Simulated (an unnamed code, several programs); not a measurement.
An 8-atom cell of BaZnAsF (P4/nmm) from a materials database, relaxed with PBE in the unnamed code (plane waves, PAW): space group P4/nmm (No. 129), tetragonal; a = 4.270 Å, c = 9.614 Å in the conventional setting, 21.91 Å³ an atom. Ba is surrounded by 4 F at 2.65 Å and 4 As at 3.48 Å; Zn is surrounded by 4 As at 2.61 Å; As is surrounded by 4 Zn at 2.61 Å and 4 Ba at 3.48 Å; F is surrounded by 4 Ba at 2.65 Å. The cell was then scaled with its shape and fractional coordinates held, which makes it stiffer than a relaxed compression. Spin-unpolarised throughout; all numbers are computed.

```tsv
V (Å³/atom)	E (meV/atom)
20.600	15.56
21.257	3.64
21.915	0.00
23.230	12.66
```

Q: Pass a cubic E = c₀ + c₁u + c₂u² + c₃u³, with u = V − 21.750 Å³, through these points.

A: c₀ = 0.20, c₁ = -2.601, c₂ = 8.519, c₃ = -0.7250 (meV and Å³).

Q: Where is the minimum, and what bulk modulus follows?

A: dE/du = 0 at u = +0.156, so V₀ = 21.91 Å³. B = V₀ d²E/dV² = 21.91 × (2c₂ + 6c₃u) = 21.91 × 16.360 = 358 meV/Å³, and 1 meV/Å³ is 0.16022 GPa: 57 GPa. A third-order Birch-Murnaghan fit to all five points gives 21.91 Å³ and 57 GPa.

Q: Predict the energy and the pressure at the withheld volume, 22.572 Å³.

A: With u = +0.822: E ≈ 3.42 meV and P = −dE/dV ≈ -1.59 GPa. The run gives 3.38 meV and, from its stress, -1.58 GPa.

Run times: 5 of the runs behind this (PBE single point; inputs of 8 atoms) needed 7 to 8.5 s of wall time each (median 7.7 s), on 2 threads of Arm Neoverse V1. Launch command: `dft run input.yaml --threads 2 --pin off --max-ram 3686MiB --backend cpu --events-out ev --progress --plain --runs-dir out`. The hosts were shared with other jobs. The unnamed code was a development build.
